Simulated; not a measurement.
# Al3Ru2 (I4/mmm), generalised stacking fault

Computed with an electronic-structure code, DFT PBEsol, scalar-relativistic, plane waves, PAW. Cutoff 420 eV, Γ-centred 15×15×4 k-points, Gaussian smearing of 0.15 eV. No spin polarisation. Energies are free energies at this smearing, counted from the undisturbed cell; pressure is positive in compression.

Zero of the scan (relaxed at this level; it needn't be the usual structure):

```xyz
10
Lattice="-3.0734 0.0000 0.0000 0.0000 -3.0734 0.0000 0.0000 0.0000 14.2517" Properties=species:S:1:pos:R:3 pbc="T T T"
Al   -1.5367   -1.5367    3.5629
Al    0.0000    0.0000   10.6887
Al   -1.5367   -1.5367    0.8018
Al    0.0000    0.0000    7.9276
Al   -1.5367   -1.5367    6.3241
Al    0.0000    0.0000   13.4499
Ru    0.0000    0.0000    5.0687
Ru   -1.5367   -1.5367   12.1946
Ru    0.0000    0.0000    2.0571
Ru   -1.5367   -1.5367    9.1829
```

The cut lies on the cell's a–b face, a (0 0 1) plane (indices in the standard cell, whose axes needn't be the Cartesian ones shown) of area 9.45 Å², between layers 1.60 Å apart. Vector c is tilted by f times 1·a + 0·b (length 3.073 Å) with the atoms' Cartesian places fixed: one unrelaxed fault a cell. The cell is metallic on the mesh throughout.

Question: Over the sampled range (0.0000 to 0.5000), is the undisturbed cell the lowest point?

Answer: Yes, every other sampled point lies higher.

The scan:

| f | γ (mJ/m²) |
| --- | --- |
| 0.0000 | 0 |
| 0.1000 | 341 |
| 0.2000 | 1267 |
| 0.3000 | 2489 |
| 0.4000 | 3559 |
| 0.5000 | 4005 |

Cost: 6 runs of about 9.1 core-minutes in all, on Intel Xeon Platinum 8259CL (Skylake/Cascade Lake) (shared hosts).